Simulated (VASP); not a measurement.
SiGe:

```
Ge Si
1.0
     0.00000    2.77146    2.77146
     2.77146    0.00000    2.77146
     2.77146    2.77146    0.00000
Ge Si
1 1
Direct
  0.25000 0.25000 0.25000
  0.00000 0.00000 0.00000
```

The cell comes from a database or a generator and needn't be the stable form of this composition.

* Program: VASP 6.6.1
* Task: single point
* Functional: PBE
* Potentials or basis: VASP PAW PBE potentials, release 64 (Ge_d, Si)
* Cutoff: 520 eV
* k mesh: 8 × 8 × 8
* Occupations: fermi-dirac, width 0.05 eV
* Spin: no spin polarisation

On this cell: pressure 2.3 GPa; largest force zero by symmetry; band gap on the k mesh 0.60 eV, indirect (least direct gap 1.66 eV).

The same run follows on a disturbed copy (atoms moved at random, drawn with an rms of 0.05 Å):

```
CELL_PARAMETERS angstrom
0.00000 2.77146 2.77146
2.77146 0.00000 2.77146
2.77146 2.77146 0.00000
ATOMIC_POSITIONS crystal
Ge 0.26794 0.24276 0.25750
Si 0.99466 0.99720 0.99872
```

Q: What does the disturbed cell give?

A: The energy moves by +32.7 meV/atom; pressure 2.6 GPa; largest force 1.234 eV/Å; band gap on the k mesh none (metal or under the smearing width).

Forces in eV/Å, atoms in the order of the input:
```
Ge   0.001 -1.071 -0.614
Si  -0.001  1.071  0.614
```

Stress tensor (GPa, compression positive):
```
 2.76 -1.75 -3.07
-1.75  2.31 -0.06
-3.07 -0.06  2.61
```

Time and hardware: of two timed runs behind this (PBE single point; inputs of 2 atoms), the shorter needed 11 s of wall time and the longer 83 s, on one MPI rank of AMD EPYC 9R45 (Zen 5). Launch command: `mpirun -np 1 vasp_std > vasp.out`. The hosts were shared with other jobs, which can slow a run.
